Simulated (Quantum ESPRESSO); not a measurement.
# LaSb (Fm-3m) in Quantum ESPRESSO: further runs

One crystal, LaSb, is run at these levels: AM05, WC, BLYP, vdW-DF-cx, PBE; tasks: phonons, phonons and electron-phonon coupling.

Program: Quantum ESPRESSO 7.5. These are calculated values, not measurements. Logs are shortened: lines on timing, memory, paths and dates and some standing lists are left out, and cuts for length are marked.

### Step 1. The structure

Symmetry: Fm-3m, No. 225, cubic system. Conventional cell: a = 6.490 Å, b = 6.490 Å, c = 6.490 Å, α = 90.00°, β = 90.00°, γ = 90.00°. La (site symmetry m-3m) has 6 Sb at 3.25 Å as nearest neighbours. Sb (site symmetry m-3m) has 6 La at 3.25 Å as nearest neighbours.

### Step 2. Phonons, AM05

Contents of pw.in:

```
&CONTROL
  calculation = 'scf'
  prefix = 'pwscf'
  outdir = './tmp'
  pseudo_dir = './pseudo'
  tprnfor = .true.
  tstress = .true.
  disk_io = 'low'
/
&SYSTEM
  ibrav = 0
  nat = 2
  ntyp = 2
  ecutwfc = 45
  ecutrho = 360
  nbnd = 20
  input_dft = 'XC-000I-000I-120L-135L-000I-000I'
  occupations = 'smearing'
  smearing = 'mv'
  degauss = 0.01469973
/
&ELECTRONS
  conv_thr = 4d-10
  electron_maxstep = 120
  mixing_beta = 0.5
/
ATOMIC_SPECIES
La   138.9055 la_pbe_v1.uspp.F.UPF
Sb   121.7600 sb_pbe_v1.4.uspp.F.UPF
CELL_PARAMETERS angstrom
   0.0000000000    3.2450000000    3.2450000000
   3.2450000000    0.0000000000    3.2450000000
   3.2450000000    3.2450000000    0.0000000000
ATOMIC_POSITIONS crystal
La     0.0000000000    0.0000000000    0.0000000000
Sb     0.5000000000    0.5000000000    0.5000000000
K_POINTS automatic
7 7 7 0 0 0
```

Contents of relax.in:

```
&CONTROL
  calculation = 'vc-relax'
  prefix = 'pwscf'
  outdir = './tmp'
  pseudo_dir = './pseudo'
  tprnfor = .true.
  tstress = .true.
  disk_io = 'low'
  nstep = 40
  forc_conv_thr = 0.0001
  etot_conv_thr = 1d-06
/
&SYSTEM
  ibrav = 0
  nat = 2
  ntyp = 2
  ecutwfc = 45
  ecutrho = 360
  nbnd = 20
  input_dft = 'XC-000I-000I-120L-135L-000I-000I'
  occupations = 'smearing'
  smearing = 'mv'
  degauss = 0.01469973
/
&ELECTRONS
  conv_thr = 4d-10
  electron_maxstep = 120
  mixing_beta = 0.5
/
&IONS
  ion_dynamics = 'bfgs'
/
&CELL
  cell_dynamics = 'bfgs'
  press = 0
  press_conv_thr = 0.2
/
ATOMIC_SPECIES
La   138.9055 la_pbe_v1.uspp.F.UPF
Sb   121.7600 sb_pbe_v1.4.uspp.F.UPF
CELL_PARAMETERS angstrom
   0.0000000000    3.2450000000    3.2450000000
   3.2450000000    0.0000000000    3.2450000000
   3.2450000000    3.2450000000    0.0000000000
ATOMIC_POSITIONS crystal
La     0.0000000000    0.0000000000    0.0000000000
Sb     0.5000000000    0.5000000000    0.5000000000
K_POINTS automatic
7 7 7 0 0 0
```

Contents of scf2.in:

```
&CONTROL
  calculation = 'scf'
  prefix = 'pwscf'
  outdir = './tmp'
  pseudo_dir = './pseudo'
  tprnfor = .true.
  tstress = .true.
  disk_io = 'low'
/
&SYSTEM
  ibrav = 0
  nat = 2
  ntyp = 2
  ecutwfc = 45
  ecutrho = 360
  nbnd = 20
  input_dft = 'XC-000I-000I-120L-135L-000I-000I'
  occupations = 'smearing'
  smearing = 'mv'
  degauss = 0.01469973
/
&ELECTRONS
  conv_thr = 1d-13
  electron_maxstep = 120
  mixing_beta = 0.5
  startingpot = 'file'
  startingwfc = 'file'
/
ATOMIC_SPECIES
La   138.9055 la_pbe_v1.uspp.F.UPF
Sb   121.7600 sb_pbe_v1.4.uspp.F.UPF
CELL_PARAMETERS angstrom
   0.0000000000    3.2287291430    3.2287291430
   3.2287291430    0.0000000000    3.2287291430
   3.2287291430    3.2287291430    0.0000000000
ATOMIC_POSITIONS crystal
La     0.0000000000    0.0000000000    0.0000000000
Sb     0.5000000000    0.5000000000    0.5000000000
K_POINTS automatic
7 7 7 0 0 0
```

Contents of ph.in:

```
phonons of LaSb
&INPUTPH
  prefix = 'pwscf'
  outdir = './tmp'
  tr2_ph = 1d-18
  fildyn = 'dyn'
  niter_ph = 90
  alpha_mix(1) = 0.4
/
0.0000000000 0.0000000000 0.0000000000
```

Contents of dynmat.in:

```
&INPUT
  fildyn = 'dyn'
  asr = 'crystal'
  filout = 'dynmat.disp'
  fileig = 'dynmat.eig'
/
```

Potentials or basis: GBRV 1.5 PBE.

Started as:

```bash
OMP_NUM_THREADS=1 mpirun -n 4 pw.x -nk 4 -in pw.in > pw.out
OMP_NUM_THREADS=1 mpirun -n 4 pw.x -nk 4 -in relax.in > relax.out
OMP_NUM_THREADS=1 mpirun -n 4 pw.x -nk 4 -in scf2.in > scf2.out
OMP_NUM_THREADS=1 mpirun -n 4 ph.x -nk 4 -in ph.in > ph.out
OMP_NUM_THREADS=1 mpirun -n 1 dynmat.x -in dynmat.in > dynmat.out
```

pw.out:

```text
This program is part of the open-source Quantum ESPRESSO suite
     for quantum simulation of materials; please cite
         "P. Giannozzi et al., J. Phys.:Condens. Matter 21 395502 (2009);
         "P. Giannozzi et al., J. Phys.:Condens. Matter 29 465901 (2017);
         "P. Giannozzi et al., J. Chem. Phys. 152 154105 (2020);
     in publications or presentations arising from this work. More details at

     IMPORTANT: XC functional enforced from input :
     Exchange-correlation= XC-000I-000I-120L-135L-000I-000I
                           (   0   0 120 135   0   0   0)
     Any further DFT definition will be discarded
     Please, verify this is what you really want

     Message from routine setup:
     using ibrav=0 with symmetry is DISCOURAGED, use correct ibrav instead

     K-points division:     npool     =       4
     Subspace diagonalization in iterative solution of the eigenvalue problem:
     a serial algorithm will be used

     G-vector sticks info
     --------------------
     sticks:   dense  smooth     PW     G-vecs:    dense   smooth      PW
     Sum        1879     931    283                53377    18883    3119

     Using Slab Decomposition

     bravais-lattice index     =            0
     lattice parameter (alat)  =       8.6722  a.u.
     unit-cell volume          =     461.1802 (a.u.)^3
     number of atoms/cell      =            2
     number of atomic types    =            2
     number of electrons       =        26.00
     number of Kohn-Sham states=           20
     kinetic-energy cutoff     =      45.0000  Ry
     charge density cutoff     =     360.0000  Ry
     scf convergence threshold =      4.0E-10
     mixing beta               =       0.5000
     number of iterations used =            8  plain     mixing
     Exchange-correlation= XC-000I-000I-120L-135L-000I-000I
                           (   0   0 120 135   0   0   0)

     celldm(1)=   8.672186  celldm(2)=   0.000000  celldm(3)=   0.000000
     celldm(4)=   0.000000  celldm(5)=   0.000000  celldm(6)=   0.000000

     crystal axes: (cart. coord. in units of alat)
               a(1) = (   0.000000   0.707107   0.707107 )
               a(2) = (   0.707107   0.000000   0.707107 )
               a(3) = (   0.707107   0.707107   0.000000 )

     reciprocal axes: (cart. coord. in units 2 pi/alat)
               b(1) = ( -0.707107  0.707107  0.707107 )
               b(2) = (  0.707107 -0.707107  0.707107 )
               b(3) = (  0.707107  0.707107 -0.707107 )

     PseudoPot. # 1 for La read from file:
     la_pbe_v1.uspp.F.UPF
     Pseudo is Ultrasoft + core correction, Zval = 11.0
     Generated by new atomic code, or converted to UPF format
     Using radial grid of  995 points,  8 beta functions with:
                l(1) =   0
                l(2) =   0
                l(3) =   1
                l(4) =   1
                l(5) =   2
                l(6) =   2
                l(7) =   3
                l(8) =   3
     Q(r) pseudized with  8 coefficients,  rinner =    1.700   1.700   1.700
                                                       1.700   1.700   1.700
                                                       1.700

     PseudoPot. # 2 for Sb read from file:
     sb_pbe_v1.4.uspp.F.UPF
     Pseudo is Ultrasoft + core correction, Zval = 15.0
     Generated by new atomic code, or converted to UPF format
     Using radial grid of  891 points,  6 beta functions with:
                l(1) =   0
                l(2) =   0
                l(3) =   1
                l(4) =   1
                l(5) =   2
                l(6) =   2
     Q(r) pseudized with  8 coefficients,  rinner =    1.350   1.350   1.350
                                                       1.350   1.350

     atomic species   valence    mass     pseudopotential
     La               11.00   138.90550     La( 1.00)
     Sb               15.00   121.76000     Sb( 1.00)

     48 Sym. Ops., with inversion, found

   Cartesian axes

     site n.     atom                  positions (alat units)
         1        La     tau(   1) = (   0.0000000   0.0000000   0.0000000  )
         2        Sb     tau(   2) = (   0.7071068   0.7071068   0.7071068  )

     number of k points=    20  Marzari-Vanderbilt smearing, width (Ry)=  0.0147
                       cart. coord. in units 2pi/alat
        k(    1) = (   0.0000000   0.0000000   0.0000000), wk =   0.0058309
        k(    2) = (   0.1010153   0.1010153  -0.1010153), wk =   0.0466472
        k(    3) = (   0.2020305   0.2020305  -0.2020305), wk =   0.0466472
        k(    4) = (   0.3030458   0.3030458  -0.3030458), wk =   0.0466472
        k(    5) = (   0.2020305  -0.0000000   0.0000000), wk =   0.0349854
        k(    6) = (   0.3030458   0.1010153  -0.1010153), wk =   0.1399417
[... 12 lines left out ...]
        k(   19) = (  -0.1010153  -0.5050763   0.7071068), wk =   0.1399417
        k(   20) = (   0.0000000  -0.4040610   0.6060915), wk =   0.1399417

     Dense  grid:    53377 G-vectors     FFT dimensions: (  54,  54,  54)

     Smooth grid:    18883 G-vectors     FFT dimensions: (  40,  40,  40)

     WARNING: libxc functional with ID  120 depends
      on external parameters: check the user_guide of
      QE if you need to modify them or to check their
      default values.

     WARNING: libxc functional with ID  135 depends
      on external parameters: check the user_guide of
      QE if you need to modify them or to check their
      default values.

     Check: negative core charge=   -0.000002

     Initial potential from superposition of free atoms

     starting charge      24.9679, renormalised to      26.0000

     negative rho (up, down):  7.338E-02 0.000E+00
     Starting wfcs are   29 randomized atomic wfcs

     Self-consistent Calculation

     iteration #  1     ecut=    45.00 Ry     beta= 0.50
     Davidson diagonalization with overlap
     ethr =  1.00E-02,  avg # of iterations =  2.2

     negative rho (up, down):  6.308E-02 0.000E+00

     total energy              =    -286.42653771 Ry
     estimated scf accuracy    <       0.45674809 Ry

     iteration #  2     ecut=    45.00 Ry     beta= 0.50
     Davidson diagonalization with overlap
     ethr =  1.76E-03,  avg # of iterations =  2.0
[... 19 lines left out ...]
     negative rho (up, down):  5.373E-02 0.000E+00

     total energy              =    -286.52370934 Ry
     estimated scf accuracy    <       0.00033945 Ry

     iteration #  5     ecut=    45.00 Ry     beta= 0.50
     Davidson diagonalization with overlap
     c_bands:  1 eigenvalues not converged
     ethr =  1.31E-06,  avg # of iterations =  7.7

     negative rho (up, down):  5.412E-02 0.000E+00

     total energy              =    -286.52372850 Ry
     estimated scf accuracy    <       0.00023811 Ry

     iteration #  6     ecut=    45.00 Ry     beta= 0.50
     Davidson diagonalization with overlap
     ethr =  9.16E-07,  avg # of iterations =  4.7
[... 33 lines left out ...]
     iteration # 10     ecut=    45.00 Ry     beta= 0.50
     Davidson diagonalization with overlap
     ethr =  3.32E-11,  avg # of iterations =  3.1

     negative rho (up, down):  5.416E-02 0.000E+00

     End of self-consistent calculation

          k = 0.0000 0.0000 0.0000 (  2397 PWs)   bands (ev):

   -22.9097 -17.8091 -17.8091 -17.7812 -17.7812 -17.7812  -6.4354  -6.4354
    -6.4354   0.7712  10.0382  10.0382  10.0383  11.0299  11.0299  11.0299
    11.7389  11.7390  12.0461  12.4799

          k = 0.1010 0.1010-0.1010 (  2340 PWs)   bands (ev):

   -22.9063 -17.8094 -17.8094 -17.7810 -17.7808 -17.7808  -6.5031  -6.4363
    -6.4363   0.9853   9.0123   9.4035   9.4035  11.1663  11.2798  11.2798
    12.1251  12.1252  12.2162  12.5029
[... 7 lines left out ...]
          k = 0.3030 0.3030-0.3030 (  2355 PWs)   bands (ev):

   -22.8926 -17.8110 -17.8110 -17.7806 -17.7796 -17.7796  -6.7572  -6.4398
    -6.4398   2.0033   6.6396   8.1754   8.1754  11.7571  12.1351  12.1352
    12.3753  12.3753  12.4468  12.4914

          k = 0.2020-0.0000 0.0000 (  2337 PWs)   bands (ev):

   -22.9053 -17.8097 -17.8087 -17.7813 -17.7806 -17.7806  -6.4910  -6.4534
    -6.4534   1.0296   8.5111   9.6607   9.6607  10.5755  11.6748  11.6748
    11.8437  12.1699  12.2324  12.4958

          k = 0.3030 0.1010-0.1010 (  2339 PWs)   bands (ev):

   -22.8995 -17.8098 -17.8089 -17.7812 -17.7800 -17.7799  -6.5971  -6.4657
    -6.4549   1.3749   7.7060   8.9053   9.1315  10.7143  11.9339  11.9851
    12.1989  12.3021  12.3630  12.4898
[... 19 lines left out ...]
          k =-0.0000-0.2020 0.2020 (  2347 PWs)   bands (ev):

   -22.9017 -17.8104 -17.8090 -17.7809 -17.7805 -17.7803  -6.5699  -6.4732
    -6.4273   1.2754   8.0789   8.7562   9.1673  11.3535  11.3983  11.8953
    12.0761  12.3258  12.3323  12.4789

          k = 0.4041-0.0000 0.0000 (  2365 PWs)   bands (ev):

   -22.8967 -17.8081 -17.8077 -17.7818 -17.7793 -17.7793  -6.5984  -6.4945
    -6.4945   1.3869   7.5730   9.4408   9.4408   9.9177  12.0772  12.2023
    12.2023  12.2551  12.3860  12.5575

          k = 0.5051 0.1010-0.1010 (  2356 PWs)   bands (ev):

   -22.8923 -17.8084 -17.8056 -17.7816 -17.7789 -17.7787  -6.6573  -6.5198
    -6.5032   1.5227   7.6271   8.7388   9.1131  10.3333  12.2112  12.2353
    12.2977  12.3076  12.4278  12.4992

          k =-0.1010-0.5051 0.5051 (  2354 PWs)   bands (ev):

   -22.8898 -17.8096 -17.8050 -17.7809 -17.7791 -17.7787  -6.6748  -6.5685
    -6.4854   1.7095   7.5228   8.2683   8.6096  11.0886  12.1517  12.1677
    12.3105  12.3493  12.4438  12.4627

          k = 0.0000-0.4041 0.4041 (  2333 PWs)   bands (ev):

   -22.8910 -17.8107 -17.8064 -17.7800 -17.7798 -17.7791  -6.6691  -6.5723
    -6.4542   1.8121   7.1448   8.3029   8.3992  11.9110  11.9781  11.9801
    12.2517  12.3739  12.4392  12.4552

          k = 0.6061-0.0000 0.0000 (  2349 PWs)   bands (ev):

   -22.8908 -17.8077 -17.8023 -17.7821 -17.7782 -17.7782  -6.6699  -6.5281
    -6.5281   1.3726   8.0495   9.4870   9.4870   9.5286  12.2322  12.2718
    12.3207  12.3207  12.4383  12.6720

          k =-0.0000-0.6061 0.6061 (  2356 PWs)   bands (ev):

   -22.8896 -17.8082 -17.8020 -17.7818 -17.7783 -17.7782  -6.6649  -6.5632
    -6.5202   1.4491   8.2321   8.6106   9.1798  10.2091  12.2273  12.2497
    12.3210  12.3356  12.4435  12.5034

          k = 0.4041 0.2020 0.0000 (  2359 PWs)   bands (ev):

   -22.8946 -17.8098 -17.8077 -17.7811 -17.7796 -17.7793  -6.6453  -6.5183
    -6.4591   1.5984   7.3795   8.5855   8.7889  10.9567  12.1223  12.1790
    12.2001  12.3471  12.4141  12.4732

          k =-0.2020-0.4041 0.6061 (  2352 PWs)   bands (ev):

   -22.8906 -17.8101 -17.8062 -17.7805 -17.7797 -17.7788  -6.6873  -6.5417
    -6.4764   1.7776   7.2613   8.2976   8.4621  11.4622  11.9995  12.2064
    12.2942  12.3636  12.4413  12.4539

          k =-0.1010-0.5051 0.7071 (  2351 PWs)   bands (ev):

   -22.8899 -17.8088 -17.8033 -17.7814 -17.7789 -17.7782  -6.6562  -6.5551
    -6.5249   1.5488   7.9524   8.5992   8.6680  10.7679  12.1411  12.2673
    12.3029  12.3400  12.4406  12.4665

          k = 0.0000-0.4041 0.6061 (  2335 PWs)   bands (ev):

   -22.8892 -17.8096 -17.8034 -17.7805 -17.7796 -17.7782  -6.6183  -6.6159
    -6.5144   1.6643   7.7941   8.3022   8.4921  11.3954  11.8913  12.2661
    12.2959  12.3529  12.4405  12.4432

     the Fermi energy is     9.6922 ev

!    total energy              =    -286.52379123 Ry
     estimated scf accuracy    <          9.6E-11 Ry
     smearing contrib. (-TS)   =       0.00044253 Ry
     internal energy E=F+TS    =    -286.52423375 Ry

     The total energy is F=E-TS. E is the sum of the following terms:
     one-electron contribution =     -97.48493427 Ry
     hartree contribution      =      61.75518086 Ry
     xc contribution           =     -92.12496379 Ry
     ewald contribution        =    -158.66951655 Ry

     convergence has been achieved in  10 iterations

     negative rho (up, down):  5.416E-02 0.000E+00

     Forces acting on atoms (cartesian axes, Ry/au):

     atom    1 type  1   force =     0.00000000    0.00000000    0.00000000
     atom    2 type  2   force =    -0.00000000    0.00000000    0.00000000

     Total force =     0.000000     Total SCF correction =     0.000000

     Computing stress (Cartesian axis) and pressure

     negative rho (up, down):  5.416E-02 0.000E+00
          total   stress  (Ry/bohr**3)                   (kbar)     P=       -8.15
  -0.00005542   0.00000000  -0.00000000           -8.15        0.00       -0.00
   0.00000000  -0.00005542  -0.00000000            0.00       -8.15       -0.00
  -0.00000000  -0.00000000  -0.00005542           -0.00       -0.00       -8.15

=------------------------------------------------------------------------------=
   JOB DONE.
=------------------------------------------------------------------------------=
```

Wall time 3.4 min (4 MPI ranks of Arm Neoverse V2, shared host); peak memory 0.8 GiB.

What came out:

```
Free energy                            : -3898.3567 eV
Relaxed volume                         : 33.66 Å³/atom
Relaxed cell                           : a = 4.566 Å, b = 4.566 Å, c = 4.566 Å, α = 60.00°, β = 60.00°, γ = 60.00°
Space group after relaxing (to 0.05 Å) : Fm-3m (No. 225)
Pressure after relaxing                : 0.0 GPa
Band gap on the k mesh                 : none (metal or under the smearing width)
Highest phonon frequency at Γ          : 119 cm⁻¹
```

The path:
```
step  energy change (eV)  largest force (eV/Å)  pressure (GPa)  volume (Å³)
   1              0.0000                0.0000           -0.82        68.34
   2             -0.0013                0.0000           -0.59        68.06
   3             -0.0024                0.0000           -0.26        67.63
   4             -0.0026                0.0000            0.01        67.31
   5             -0.0026                0.0000            0.00        67.32
```

Final structure:
```
CELL_PARAMETERS angstrom
0.00000 3.22873 3.22873
3.22873 0.00000 3.22873
3.22873 3.22873 0.00000
ATOMIC_POSITIONS crystal
La 0.00000 0.00000 0.00000
Sb 0.50000 0.50000 0.50000
```

Phonon frequencies in cm⁻¹ (negative: imaginary):
```csv
q point,frequencies
"(0.000, 0.000, 0.000)",-6 -6 -6 119 119 119
```

Optical modes at Γ, degenerate ones joined:
```
cm⁻¹  components  symmetry  active in
 118           3       T1u         IR
```

Caveat: the potentials were made for another functional, which shifts forces and pressure. Spin-orbit coupling is left out, which matters for the levels of La, Sb.

(Part 1 of 5 ends here.)
